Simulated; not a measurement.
Geometry optimisation: input, command and trajectory.

```yaml
crystal:
  lattice:
    - [3.4719707273, -3.4719707273, 0.0]
    - [3.4719707273, 3.4719707273, 0.0]
    - [0.0, 0.0, 5.2039977806]
  atoms:
    - { symbol: Ti, position: [0.0, 0.5, 0.5] }
    - { symbol: Ti, position: [0.5, 0.0, 0.5] }
    - { symbol: Hf, position: [0.0, 0.0, 0.0] }
    - { symbol: Hf, position: [0.5, 0.5, 0.0] }
    - { symbol: O, position: [0.75, 0.25, 0.6794065595] }
    - { symbol: O, position: [0.25, 0.75, 0.6794065595] }
    - { symbol: O, position: [0.75, 0.75, 0.8205934405] }
    - { symbol: O, position: [0.25, 0.25, 0.8205934405] }
    - { symbol: O, position: [0.25, 0.25, 0.3205934405] }
    - { symbol: O, position: [0.75, 0.75, 0.3205934405] }
    - { symbol: O, position: [0.25, 0.75, 0.1794065595] }
    - { symbol: O, position: [0.75, 0.25, 0.1794065595] }
basis:
  ecutwfc: 500
kpoints:
  mp_grid: { grid: [6, 6, 6] }
hamiltonian:
  xc: r2scan
scf:
  occupations: { method: gaussian, width: 0.02 }
output:
  forces: true
  stress: true
  eigenvalues: true
relax:
  adjacent_minimum: "off"
  f_tol: 0.015
  max_steps: 60
  cell: { stress_tol: 0.15 }
```

```bash
dft run input.yaml --threads 2 --pin off --max-ram 5120MiB --backend cpu --events-out ev --progress --plain --runs-dir out
```

Computed with an electronic-structure code, DFT r2SCAN, scalar-relativistic, plane waves, PAW.

Of 6 frames 5 are shown, positions in Å and forces in eV/Å; the SCF threshold varies from step to step. Steps run on the plane waves of an earlier cell, with a Pulay correction in the pressure. The basis is chosen afresh for the last frame, the zero of the energies, and at times for earlier ones too; energy and pressure step there, also at an unchanged geometry.

```xyz
12
Lattice="3.4720 -3.4720 0.0000 3.4720 3.4720 0.0000 0.0000 0.0000 5.2040" Properties=species:S:1:pos:R:3:forces:R:3 pbc="T T T" step=1 free_energy_over_end_meV_per_atom=25.19 pressure_GPa=2.58
Ti    1.7360    1.7360    2.6020    0.0000    0.0000    0.0000
Ti    1.7360   -1.7360    2.6020    0.0000    0.0000    0.0000
Hf    0.0000    0.0000    0.0000    0.0000    0.0000    0.0000
Hf    3.4720    0.0000    0.0000    0.0000    0.0000    0.0000
O     3.4720   -1.7360    3.5356    0.0000    0.0000   -1.2560
O     3.4720    1.7360    3.5356    0.0000    0.0000   -1.2560
O     5.2080    0.0000    4.2704    0.0000    0.0000   -1.4200
O     1.7360    0.0000    4.2704    0.0000    0.0000   -1.4200
O     1.7360    0.0000    1.6684    0.0000    0.0000    1.2560
O     5.2080    0.0000    1.6684    0.0000    0.0000    1.2560
O     3.4720    1.7360    0.9336    0.0000    0.0000    1.4200
O     3.4720   -1.7360    0.9336    0.0000    0.0000    1.4200
12
Lattice="3.4989 -3.4989 0.0000 3.4989 3.4989 0.0000 0.0000 0.0000 5.1636" Properties=species:S:1:pos:R:3:forces:R:3 pbc="T T T" step=2 free_energy_over_end_meV_per_atom=2.71 pressure_GPa=-1.88
Ti    1.7494    1.7494    2.5818    0.0000    0.0000    0.0000
Ti    1.7494   -1.7494    2.5818    0.0000    0.0000    0.0000
Hf    0.0000    0.0000    0.0000    0.0000    0.0000    0.0000
Hf    3.4989    0.0000    0.0000    0.0000    0.0000    0.0000
O     3.4989   -1.7494    3.4403    0.0000    0.0000    0.3310
O     3.4989    1.7494    3.4403    0.0000    0.0000    0.3310
O     5.2483    0.0000    4.1734    0.0000    0.0000    0.2770
O     1.7494    0.0000    4.1734    0.0000    0.0000    0.2770
O     1.7494    0.0000    1.7233    0.0000    0.0000   -0.3310
O     5.2483    0.0000    1.7233    0.0000    0.0000   -0.3310
O     3.4989    1.7494    0.9901    0.0000    0.0000   -0.2770
O     3.4989   -1.7494    0.9901    0.0000    0.0000   -0.2770
12
Lattice="3.4745 -3.4745 0.0000 3.4745 3.4745 0.0000 0.0000 0.0000 5.2136" Properties=species:S:1:pos:R:3:forces:R:3 pbc="T T T" step=3 free_energy_over_end_meV_per_atom=0.28 pressure_GPa=-0.43
Ti    1.7373    1.7373    2.6068    0.0000    0.0000    0.0000
Ti    1.7373   -1.7373    2.6068    0.0000    0.0000    0.0000
Hf    0.0000    0.0000    0.0000    0.0000    0.0000    0.0000
Hf    3.4745    0.0000    0.0000    0.0000    0.0000    0.0000
O     3.4745   -1.7373    3.4891    0.0000    0.0000   -0.0214
O     3.4745    1.7373    3.4891    0.0000    0.0000   -0.0214
O     5.2118    0.0000    4.2179    0.0000    0.0000    0.0722
O     1.7373    0.0000    4.2179    0.0000    0.0000    0.0722
O     1.7373    0.0000    1.7245    0.0000    0.0000    0.0214
O     5.2118    0.0000    1.7245    0.0000    0.0000    0.0214
O     3.4745    1.7373    0.9957    0.0000    0.0000   -0.0722
O     3.4745   -1.7373    0.9957    0.0000    0.0000   -0.0722
12
Lattice="3.4791 -3.4791 0.0000 3.4791 3.4791 0.0000 0.0000 0.0000 5.1908" Properties=species:S:1:pos:R:3:forces:R:3 pbc="T T T" step=4 free_energy_over_end_meV_per_atom=0.01 pressure_GPa=-0.04
Ti    1.7396    1.7396    2.5954    0.0000    0.0000    0.0000
Ti    1.7396   -1.7396    2.5954    0.0000    0.0000    0.0000
Hf    0.0000    0.0000    0.0000    0.0000    0.0000    0.0000
Hf    3.4791    0.0000    0.0000    0.0000    0.0000    0.0000
O     3.4791   -1.7396    3.4743    0.0000    0.0000   -0.0096
O     3.4791    1.7396    3.4743    0.0000    0.0000   -0.0096
O     5.2187    0.0000    4.2028    0.0000    0.0000   -0.0158
O     1.7396    0.0000    4.2028    0.0000    0.0000   -0.0158
O     1.7396    0.0000    1.7165    0.0000    0.0000    0.0096
O     5.2187    0.0000    1.7165    0.0000    0.0000    0.0096
O     3.4791    1.7396    0.9880    0.0000    0.0000    0.0158
O     3.4791   -1.7396    0.9880    0.0000    0.0000    0.0158
12
Lattice="3.4786 -3.4786 0.0000 3.4786 3.4786 0.0000 0.0000 0.0000 5.1911" Properties=species:S:1:pos:R:3:forces:R:3 pbc="T T T" step=6 free_energy_over_end_meV_per_atom=0.00 pressure_GPa=0.00
Ti    1.7393    1.7393    2.5956    0.0000    0.0000    0.0000
Ti    1.7393   -1.7393    2.5956    0.0000    0.0000    0.0000
Hf    0.0000    0.0000    0.0000    0.0000    0.0000    0.0000
Hf    3.4786    0.0000    0.0000    0.0000    0.0000    0.0000
O     3.4786   -1.7393    3.4741    0.0000    0.0000    0.0017
O     3.4786    1.7393    3.4741    0.0000    0.0000    0.0017
O     5.2180    0.0000    4.2023    0.0000    0.0000   -0.0017
O     1.7393    0.0000    4.2023    0.0000    0.0000   -0.0017
O     1.7393    0.0000    1.7170    0.0000    0.0000   -0.0017
O     5.2180    0.0000    1.7170    0.0000    0.0000   -0.0017
O     3.4786    1.7393    0.9888    0.0000    0.0000    0.0017
O     3.4786   -1.7393    0.9888    0.0000    0.0000    0.0017
```

Time: 2.6 min on 2 threads of Intel(R) Xeon(R) Platinum 8488C (Sapphire Rapids), with other jobs on the host, peak memory 0.91 GiB.

Spin–orbit coupling is left out, which can shift energies with elements as heavy as these.